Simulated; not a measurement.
# TiS2: single point with PBE

Crystal: TiS2.

```
Ti S
1.0
     3.41200    0.00000    0.00000
    -1.70600    2.95488    0.00000
     0.00000    0.00000    5.69500
Ti S
1 2
Cartesian
  0.0000 0.0000 0.0000
  1.7060 0.9850 4.2713
  0.0000 1.9699 1.4238
```

```yaml
Program: an electronic-structure code
Task: single point
Functional: PBE
Potentials_or_basis: built-in PAW
Cutoff: "420 eV (not typed: the program's choice for these potentials)"
k_mesh: 9 × 9 × 5
Occupations: gaussian, width 0.018 eV
Spin: no spin polarisation
```

The pressure is 0.4 GPa and the largest force is 0.131 eV/Å. The band gap on the k mesh is none (metal or under the smearing width).

Forces in eV/Å, atoms in the order of the input:
```
Ti   0.000  0.000  0.000
S    0.000  0.000  0.131
S    0.000  0.000 -0.131
```

Stress tensor (GPa, compression positive):
```
-0.02  0.00  0.00
 0.00 -0.02  0.00
 0.00  0.00  1.18
```

Levels at points of the mesh, in eV from the Fermi level:
| k point | band 10 | band 11 | band 12 | band 13 | band 14 | band 15 |
| --- | --- | --- | --- | --- | --- | --- |
| (0.00, 0.00, 0.00) | -0.02 | 0.07 | 0.07 | 0.50 | 0.50 | 0.91 |

It took 0.68 s on 2 threads of AMD EPYC 9R45 96-Core Processor (Zen 5), with other jobs on the host, peak memory 0.41 GiB.
